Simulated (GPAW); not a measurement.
Runs of GPAW 26.7.0 on CaF2. It takes space group P4/mmm (No. 123, tetragonal). Conventional cell: a = 3.750 Å, b = 3.750 Å, c = 3.023 Å, α = 90.00°, β = 90.00°, γ = 90.00°. Ca (site symmetry 4/mmm) has 8 F at 2.41 Å as nearest neighbours. F (site symmetry mmm) has 4 Ca at 2.41 Å and 4 F at 2.65 Å as nearest neighbours. The cell comes from a database or a generator and needn't be the stable form of this composition.

```tsv
task	level	potentials or basis	cell	k mesh	band path	band points	gap on the mesh (eV)	pressure (GPa)
single point	TB-mBJ	GPAW PAW data sets for LDA (gpaw-data 1.2.1), pw	as given	6 × 6 × 8	-	-	7.14	-
single point	PBE	GPAW PAW data sets (gpaw-data 1.2.1), pw	atoms moved at random, drawn with an rms of 0.05 Å	7 × 7 × 9	-	-	5.22	-1.3
single point	PBE	GPAW PAW data sets (gpaw-data 1.2.1), pw	as given	7 × 7 × 9	-	-	5.22	-1.3
band structure	r2SCAN	GPAW PAW data sets (gpaw-data 1.2.1), pw	as given	6 × 6 × 7	GXMGZRAZ,XR,MA	100	5.82	(a)
```

Alike in all rows: no spin polarisation; cutoff (eV) 800; smearing fermi-dirac 0.05 eV.

Question: Estimate the missing entries.

Answer: (a) -4.6.

Caveats: the PAW data sets were made with another functional, which shifts forces and pressure a little (some runs); an odd mesh through Γ misses points on the zone boundary, where band edges often lie (some runs); a model potential gives levels but no total energy (some runs).

Wall time of the runs with 3 atoms in the input: PBE single point (2 runs), 1.7 to 5.2 min each; TB-mBJ single point, 4.7 min; r2SCAN band structure, 6.5 min. They ran on one thread of Intel Xeon at 2.5 GHz (Skylake/Cascade Lake). Each time covers all that its run computed. The hosts were shared with other jobs.
